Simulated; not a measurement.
## SiRu under changes of volume

One of the cells (13.049 Å³/atom); the others are scaled copies at fixed shape and fractional positions:

```
Ru Si
1.0
     4.70860    0.00000    0.00000
     0.00000    4.70860    0.00000
     0.00000    0.00000    4.70860
Ru Si
4 4
Direct
  0.12941 0.12941 0.12941
  0.37059 0.87059 0.62941
  0.62941 0.37059 0.87059
  0.87059 0.62941 0.37059
  0.83758 0.83758 0.83758
  0.66242 0.16242 0.33758
  0.33758 0.66242 0.16242
  0.16242 0.33758 0.66242
```

The cell comes from a database or a generator and needn't be the stable form of this composition.

* Program: an electronic-structure code
* Functional: PBEsol
* Potentials or basis: all-electron LAPW, scalar-relativistic
* Cutoff: 289 eV (chosen from the basis error)
* Basis error allowed: 0.001 eV/atom
* k mesh: 6 × 6 × 6
* Occupations: fermi-dirac, width 0.05 eV
* Spin: no spin polarisation

```csv
volume (Å³/atom),energy over the lowest point (meV/atom),pressure (GPa),gap on the mesh (eV),largest force (eV/Å)
12.266,29.40,15.5,0.28,0.498
12.527,9.69,8.9,0.28,0.335
12.788,0.25,2.9,0.27,0.185
13.049,0.00,-2.4,0.27,0.045
13.310,7.96,-7.2,0.26,0.084
13.571,?,?,?,?
13.832,45.08,-15.2,0.25,0.315
```

**Question.** What does the run at 13.571 Å³/atom give?

**Answer.** Energy over the lowest point 23.25 meV/atom; pressure -11.4 GPa; gap on the mesh 0.26 eV; largest force 0.204 eV/Å.

Worked out: A Birch-Murnaghan fit of order 3 (a polynomial in V^(-2/3)) to the other rows has its minimum at 12.93 Å³/atom with B0 = V·E''(V) = 263 GPa and B' = 4.6 at fixed shape and positions, which overstates the stiffness. It gives 23.24 meV/atom at 13.571 Å³/atom, against the run's 23.25, and -dE/dV = -11.5 GPa, against -11.4. A straight line through the other rows of the gap, of slope -0.263 eV per unit of ln V, gives 0.26 eV, against the run's 0.26.

Energies are extrapolated to zero smearing.

A mesh can miss the band edges. Spin-orbit coupling on Ru is left out.

The runs don't all hold the same shells in valence.

Cost: 7 timed runs behind this (PBEsol single point; inputs of 8 atoms) needed 65 to 85 s of wall time each (median 80 s), on 4 threads of Intel Xeon at 2.5 GHz (Skylake/Cascade Lake). Launch command: `dft run input.yaml --threads 4 --pin off --max-ram 12288MiB --backend cpu --events-out ev --progress --plain --runs-dir out`. The hosts were shared with other jobs. The program was a development build.
